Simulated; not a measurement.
# K₂CaC₂O₆: what a change does to the field gradients

Base: a COD entry, its atoms then relaxed with PBE in this cell.

```xyz
11
Lattice="2.6911 1.5537 6.0520 -2.6911 1.5537 6.0520 0.0000 -3.1074 6.0520" Properties=species:S:1:pos:R:3 pbc="T T T"
K     0.0000    0.0000    3.8014
K     0.0000    0.0000   14.3546
Ca    0.0000    0.0000    0.0000
C     0.0000    0.0000   10.6731
C     0.0000    0.0000    7.4829
O     1.1219   -0.6477   10.6631
O     0.0000    1.2954   10.6631
O    -1.1219   -0.6477   10.6631
O    -1.1219    0.6477    7.4929
O     1.1219    0.6477    7.4929
O     0.0000   -1.2954    7.4929
```

Atoms are numbered from 1 in the order listed; like atoms form one site, named after its first atom.

The numbers come from a DFT calculation (PBE, plane waves and PAW, scalar-relativistic, 420 eV cutoff, Γ-centred 5×5×5 k-points, Fermi–Dirac smearing 0.02 eV).

Problem. Variant: atom 7 (O) moved by 0.15 Å along (0.000, 0.150, 0.000) Å. What happens to the gradients (10²¹ V/m²)?

Solution. 

```tsv
site	atoms	V_zz base	η base	V_zz variant	η variant
K1	1	2.20	0.00	2.17	0.41
K2	2	2.20	0.00	2.13	0.13
Ca	3	-0.15	0.00	-1.69	0.07
C4	4	2.60	0.00	2.45	0.43
C5	5	2.60	0.00	2.60	0.00
O6	6, 8	12.03	0.98	-12.33	0.95
O7	7	12.03	0.98	15.58	0.57
O9	9, 10	12.03	0.98	12.02	0.99
O11	11	12.03	0.98	11.98	0.99
```

The largest change of V_zz along a kept axis is on O7, from 12.03 to 15.58. Small gradients that grow severalfold: Ca (-0.15 to -1.69). In per cent, |V_zz| changes by -3 to -1 on K, -6 to 0 on C, 0 to +30 on O (all sites that start above 0.5, bar those whose gradient vanishes or changes sign or whose main axis turns by over 40°). Where |V_zz| stays above 0.1 and the axes keep their order, η moves most on C4, from 0.00 to 0.43. On O6, Ca the largest principal value lies along another axis in the second run, so the two V_zz can't be compared directly. The number of symmetry-distinct sites goes from 4 to 9.

For the variant: The atoms aren't relaxed after the move (largest force 4.6 eV/Å).

Time and hardware: two timed runs behind this (inputs of 11 atoms) took 17 s of wall time each, on one thread of Intel Xeon 6975P-C (Granite Rapids). Launch command: `dft run input.yaml --threads 1 --pin off --max-ram 3072MiB --backend cpu --events-out ev --progress --plain --runs-dir out`. The hosts were shared, and the program was a development build.
